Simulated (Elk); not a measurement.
ThS in Elk: convergence with k mesh

Crystal: ThS.

```
Th S
1.0
     0.00000    2.84100    2.84100
     2.84100    0.00000    2.84100
     2.84100    2.84100    0.00000
Th S
1 1
Direct
  0.00000 0.00000 0.00000
  0.50000 0.50000 0.50000
```

```yaml
Program: Elk 11.2.3 (patched build)
Task: convergence study
Functional: PBE
Potentials_or_basis: APW+lo
rgkmax: 8
k_mesh: 2 × 2 × 2
Occupations: fermi-dirac, width 0.05 eV
Spin: no spin polarisation
```

These are the settings of the first run; the series varies k mesh, with any setting tied to it.

Hardware: 2 threads of Arm Neoverse V1 (shared host).

| k mesh | energy less the tightest run, at zero smearing (meV/atom) | SCF cycles | CPU time (s) | peak memory (GiB) |
| --- | --- | --- | --- | --- |
| 2 × 2 × 2 | 111.78 | 18 | 9.5 | 0.1 |
| 3 × 3 × 3 | 109.34 | 17 | 9.6 | 0.1 |
| 4 × 4 × 4 | -2.92 | 17 | 12 | 0.1 |
| 5 × 5 × 5 | 32.74 | 17 | 14 | 0.09 |
| 6 × 6 × 6 | 32.03 | 17 | 18 | 0.1 |
| 8 × 8 × 8 | 12.65 | 17 | 27 | 0.1 |
| 10 × 10 × 10 | 0.82 | 17 | 39 | 0.11 |
| 12 × 12 × 12 | 0.00 | 17 | 55 | 0.11 |

Against the tightest run, the energy stays within 1 meV/atom from 10 × 10 × 10 on. Meshes of other sizes hit other points, so gaps and Fermi surfaces needn't settle smoothly. The tightest run that finished is the yardstick and may itself not be fully converged.

Caveat, for the tightest run too: spin-orbit coupling is left out, which moves the levels of the heavy elements.
